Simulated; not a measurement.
The following input was run with an electronic-structure code.

```yaml
crystal:
  lattice:
    - [2.5386815523, 1.4657084776, 2.5590398477]
    - [-2.5386815523, 1.4657084776, 2.5590398477]
    - [0.0, -2.9314169552, 2.5590398478]
  atoms:
    - { symbol: Ba, position: [0.0, 0.0, 0.0] }
    - { symbol: C, position: [0.5898636617, 0.5898636617, 0.5898636617] }
    - { symbol: C, position: [0.4101363383, 0.4101363383, 0.4101363383] }
basis:
  ecutwfc: 420
kpoints:
  mp_grid: { grid: [9, 9, 9] }
hamiltonian:
  xc: pbe
scf:
  occupations: { method: gaussian, width: 0.02 }
output:
  forces: true
  stress: true
  eigenvalues: true
```

It can be run as
```bash
dft run input.yaml --threads 1 --pin off --backend cpu --events-out ev --progress --plain --runs-dir out  # memory cap (--max-ram) not shown
```

Theory: DFT PBE, scalar-relativistic, plane waves, PAW.

Abridged output:

```
Pseudopotentials: kind: paw
Pseudopotential: Ba, paw, valence charge 10, recommended cutoff 420 eV (normal)
Pseudopotential: C, paw, valence charge 4, recommended cutoff 420 eV (normal)
Functional definition: PBE
Crystal: 3 atoms, lattice volume = 57.133 Å³
Basis set: ecut = 420 eV, 1143 PW (Γ), exchange–correlation on 54×54×54 points (8 copies of the dense FFT grid, shifted against one another)
Bands: 13, of which v1, the nominal top of the filled ones, is band 9 counted from 1 (8 counted from 0)
Symmetry: 12 space group operations
Space group: R-3m (ITA 166), of the structure as read, at distance tolerance 3.9e-5 Å
k-points: 85 of 729
Initial density: superposition of atomic densities (neutral atoms: chi_scale 0, normalization atom), corrected by the library's trained network
Initial wavefunctions: pseudopotential atomic-orbital guess
Functional: x = pbe(κ = 0.804, μ = 0.21951497), c = pbe(β = 0.06672455)
SCF iter   1: F=—  HF=-6450.601330 eV  |F-HF|=—  |Δ(HF+E_count)|=         —  Δρ=2.93e-3  dr2=8.63e-3  ethr=1.77e-3  ⟨swp⟩=8.7  Hψ=8906  notcnv=0
SCF iter   2: F=—  HF=-6450.600224 eV  |F-HF|=—  |Δ(HF+E_count)|=   1.11e-3  Δρ=1.30e-3  dr2=5.66e-4  ethr=4.79e-5  ⟨swp⟩=3.6  Hψ=2945  notcnv=0
SCF iter   3: F=—  HF=-6450.600602 eV  |F-HF|=—  |Δ(HF+E_count)|=   3.78e-4  Δρ=5.56e-4  dr2=8.35e-5  ethr=3.14e-6  ⟨swp⟩=2.1  Hψ=1422  notcnv=0
SCF iter   4: F=—  HF=-6450.600806 eV  |F-HF|=—  |Δ(HF+E_count)|=   2.04e-4  Δρ=9.84e-5  dr2=2.79e-6  ethr=4.64e-7  ⟨swp⟩=2.8  Hψ=1845  notcnv=0
SCF iter   5: F=-6450.600813 eV  HF=-6450.600813 eV  |F-HF|=5.94e-8  |Δ(HF+E_count)|=   6.66e-6  Δρ=8.92e-6  dr2=2.35e-8  ethr=1.55e-8  ⟨swp⟩=2.4  Hψ=1798  notcnv=0
SCF iter   6: F=-6450.600813 eV  HF=-6450.600813 eV  |F-HF|=3.27e-10  |Δ(HF+E_count)|=   6.17e-8  Δρ=1.15e-6  dr2=9.39e-10  ethr=1.31e-10  ⟨swp⟩=3.0  Hψ=4650  notcnv=0
SCF 1 converged in 6 iterations: F = -6450.600813 eV  dr2 = 9.39e-10
SCF converged after 6 iterations
Free energy (F): -6450.600813 eV
Harris-Foulkes:  -6450.600813 eV  (|F-HF|=3.27e-10)
Internal energy: -6450.600813 eV  (E = F + TS)
E sigma→0 (E₀):  -6450.600813 eV
Fermi energy:    7.815359 eV
--- Per-component energies (eV) ---
  E_band       = -31.733432
  E_kinetic    = 335.753132
  E_local      = -425.413330  (includes V_loc(G=0)·N_el)
  E_nonlocal   = 111.789558
  E_hartree    = 122.448227
  E_xc         = -262.137274
  E_vxc        = -251.794477  (∫ρ·V_xc dr)
  E_paw        = -5422.595554  (= ΣΔE_a)
  E_vpaw       = -46.964865  (= ΣTr[D̂ρ^β])
  E_aug_tail   = 0.000009  (compensation charges beyond the density's cutoff)
  E_ewald      = -910.445582
  E_smearing   =  0.000000  (= −TS)
--- Forces (eV/Å), atoms counted from 1 ---
  atom   1  Ba     0.00000000     0.00000000     0.00000000
  atom   2  C      0.00000000     0.00000000    -5.88074442
  atom   3  C      0.00000000     0.00000000     5.88074442
--- Stress (GPa, compression-positive) ---
        2.430302       0.000000       0.000000
        0.000000       2.430302       0.000000
        0.000000       0.000000     -22.868840
  P = ⅓ Tr σ = -6.0027 GPa (-60.027 kbar)
--- Band table (eV; the first three rows and the last of 85) ---
  k-point 0: bands = ["-19.2018", "-4.8168", "-4.1210", "-4.1210", "-3.9826", "4.2424", "5.3656", "6.8650", "6.8650", "8.4728", "8.4728", "12.0692", "12.0692"]
  k-point 1: bands = ["-19.1921", "-5.0300", "-4.1092", "-4.0011", "-3.9305", "4.0221", "5.4092", "6.7746", "6.7822", "8.5904", "8.9208", "12.0167", "12.2286"]
  k-point 2: bands = ["-19.1674", "-5.4044", "-4.0790", "-4.0010", "-3.6489", "3.5441", "5.4743", "6.5590", "6.6796", "8.9240", "9.9471", "11.8314", "12.5849"]
  k-point 84: bands = ["-18.9849", "-5.0285", "-4.5701", "-4.5393", "-4.0591", "2.0022", "4.5028", "4.5777", "7.1576", "12.6732", "13.0542", "14.3309", "14.7023"]
```

The calculation finished and met its thresholds.

Cost: the PBE single point behind this (3 atoms in its input) took 3.5 s of wall time on one thread (processor not recorded). The program was a development build.
